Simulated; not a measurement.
**LiPb: frozen-core PAW against all-electron methods**

```yaml
crystal:
  lattice:
    - [3.52626, 0.00000, 0.00000]
    - [0.00000, 3.52626, 0.00000]
    - [0.00000, 0.00000, 3.52626]
  atoms:
    - { symbol: Li, position: [0.00000, 0.00000, 0.00000] }
    - { symbol: Pb, position: [0.50000, 0.50000, 0.50000] }
```

Atom numbers follow the list: Li1, Pb2.

The conventional cell has a = 3.526 Å, b = 3.526 Å, c = 3.526 Å, α = 90.00°, β = 90.00°, γ = 90.00°. Li (atom 1) has 8 Pb at 3.05 Å as nearest neighbours. Around Pb (atom 2) lie 8 Li at 3.05 Å.

Structure from Materials Project entry mp-2314 (possibly hypothetical), not relaxed further.

No spin–orbit coupling, which matters for the heavy atoms here.

Levels of theory: DFT, r2SCAN, PAW with the program's default frozen-core files, scalar-relativistic; DFT, r2SCAN, all-electron PAW with datasets made for the crystal, scalar-relativistic; DFT, r2SCAN, all-electron LAPW, scalar-relativistic.

For PAW: a Γ-centred 12×12×12 k mesh, Fermi–Dirac smearing of 0.05 eV, cutoff 500 eV, no spin polarisation; the PAW files were made with PBE, and the program remakes their frozen cores for this functional. The crystal-made all-electron datasets (AE datasets) take a cutoff of 260 eV at this cell. LAPW targets a basis error of 0.25 meV/atom. The runs share mesh, smearing and spin set-up. Plane-wave (PAW) pressures include the program's estimate of the Pulay term.

Stress and pressure are positive in compression.

Levels count from the Fermi level.

```json
{"quantity": "pressure (GPa)", "PAW": "0.58", "AE datasets": "0.59", "LAPW": "0.59"}
{"quantity": "highest filled level at Γ (eV)", "PAW": "-11.184", "AE datasets": "-11.181", "LAPW": "-11.181"}
{"quantity": "lowest empty level at Γ (eV)", "PAW": "2.406", "AE datasets": "2.407", "LAPW": "2.407"}
{"quantity": "highest filled level at R (eV)", "PAW": "-0.806", "AE datasets": "-0.807", "LAPW": "-0.806"}
{"quantity": "lowest empty level at R (eV)", "PAW": "2.803", "AE datasets": "2.803", "LAPW": "2.803"}
```

PAW's pressure differs from the LAPW value by about 0.01 GPa or less. Datasets made for the crystal and LAPW share parts of one code, so their agreement isn't an independent check.

Time and hardware: 3 timed runs behind this (inputs of 2 atoms) needed 16 to 25 s of wall time each, on one thread of Arm Neoverse V2. Launch command: `dft run input.yaml --threads 1 --pin off --max-ram 2048MiB --backend cpu --events-out ev --progress --plain --runs-dir out`. The hosts were shared, and the program was a development build.
